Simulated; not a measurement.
Input of a run:

Contents of input.yaml:

```yaml
crystal:
  lattice:
    - [3.115202, 0.0, 0.0]
    - [0.0, 3.115202, 0.0]
    - [0.0, 0.0, 3.115202]
  atoms:
    - { symbol: Rh, position: [0.0, 0.0, 0.0] }
    - { symbol: Ti, position: [0.5, 0.5, 0.5] }
hamiltonian:
  xc: pbe
  pseudopotentials: { kind: paw_fr }
magnetization:
  noncollinear: true
  spin_orbit: true
kpoints:
  mp_grid: { grid: [7, 7, 7] }
  band_path:
    path:
      - [[0.0, 0.0, 0.0], [0.0, 0.5, 0.0], [0.5, 0.5, 0.0], [0.0, 0.0, 0.0], [0.5, 0.5, 0.5], [0.0, 0.5, 0.0]]
      - [[0.5, 0.5, 0.0], [0.5, 0.5, 0.5]]
    npoints: 14
scf:
  occupations: { method: fermi_dirac, width: 0.05 }
  n_extra_bands: 6
output:
  forces: true
  stress: true
  eigenvalues: true
  fatbands: false
```

Potentials or basis: built-in PAW.

Run with:

```console
$ dft run input.yaml --threads 2 --pin off --max-ram 5632MiB --backend cpu --events-out ev --progress --plain --runs-dir out
```

Task: Predict the band gap on the k mesh.

Result: None (metal or under the smearing width).

Task: What does it give for the pressure?

Result: -1.2 GPa.

Levels at the corners of the path, in eV from the Fermi level:
```tsv
point	band 28	band 29	band 30	band 31	band 32	band 33
Γ	-2.25	0.75	0.75	0.75	0.75	2.38
X	-1.73	-1.12	-1.12	0.24	0.24	0.30
M	-0.10	0.53	0.53	0.72	0.72	1.15
Γ	-2.25	0.75	0.75	0.75	0.75	2.38
R	-1.76	-0.84	-0.84	-0.84	-0.84	2.38
X	-1.73	-1.12	-1.12	0.24	0.24	0.30
M	-0.10	0.53	0.53	0.72	0.72	1.15
R	-1.76	-0.84	-0.84	-0.84	-0.84	2.38
```

The PBE band structure with spin-orbit coupling behind this (2 atoms in its input) took 16 s on 2 threads of Arm Neoverse N1, with a peak memory of 0.47 GiB. The host was shared, and the program was a development build.
